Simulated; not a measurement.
## Ti3Ag: what symmetry allows forces and stress to be

```
CELL_PARAMETERS angstrom
4.24327 0.00000 0.00000
0.00000 4.24327 0.00000
0.00000 0.00000 4.12159
ATOMIC_POSITIONS crystal
Ti 0.00000 0.50000 0.55370
Ti 0.50000 0.00000 0.44630
Ti 0.50000 0.50000 0.00000
Ag 0.00000 0.00000 0.00000
```

These are results of DFT PBE, scalar-relativistic, plane waves, PAW, not measurements.

Settings: cutoff 420 eV, Γ-centred mesh 10×10×10 on the computed 4-atom cell, Gaussian smearing of 0.10 eV; no spin polarisation.

This distorted cell has space group P-4m2, with 8 operations.

Question: Without a calculation: in which directions can each atom feel a force?

Answer: A force must be left unchanged by every operation that keeps its atom in place, so it lies in the space that those operations leave fixed. Atoms that the group maps onto each other feel forces of one size.
| atom | site symmetry | operations at the site | equivalent to atom | allowed force (Cartesian) |
| --- | --- | --- | --- | --- |
| Ti1 | 2mm. | 4 | 1 | along (0.00, 0.00, 1.00) |
| Ti2 | 2mm. | 4 | 1 | along (0.00, 0.00, 1.00) |
| Ti3 | -4m2 | 8 | 3 | none |
| Ag4 | -4m2 | 8 | 4 | none |

That leaves 1 independent force component of 12. A relaxation in this cell that keeps the symmetry moves the atoms in these directions alone.

Question: And the stress tensor?

Answer: It must be invariant under the point group, which leaves 2 independent components: yz, xz, xy vanish; xx = yy.

Question: Do the computed values obey this?

Answer: Yes. Forces (eV/Å):
```
Ti1  0.000  0.000 -1.008
Ti2  0.000  0.000  1.008
Ti3  0.000  0.000  0.000
Ag4  0.000  0.000  0.000
```

Stress (GPa, compression positive, xx yy zz yz xz xy): -6.83 -6.83 -6.46 0.00 0.00 0.00. The program imposes the same operations on density, forces and stress, so this confirms the analysis and is no independent test of the calculation.

Time and hardware: the PBE single point behind this (4 atoms in its input) took 14 s on one thread (processor not recorded). The program was a development build.
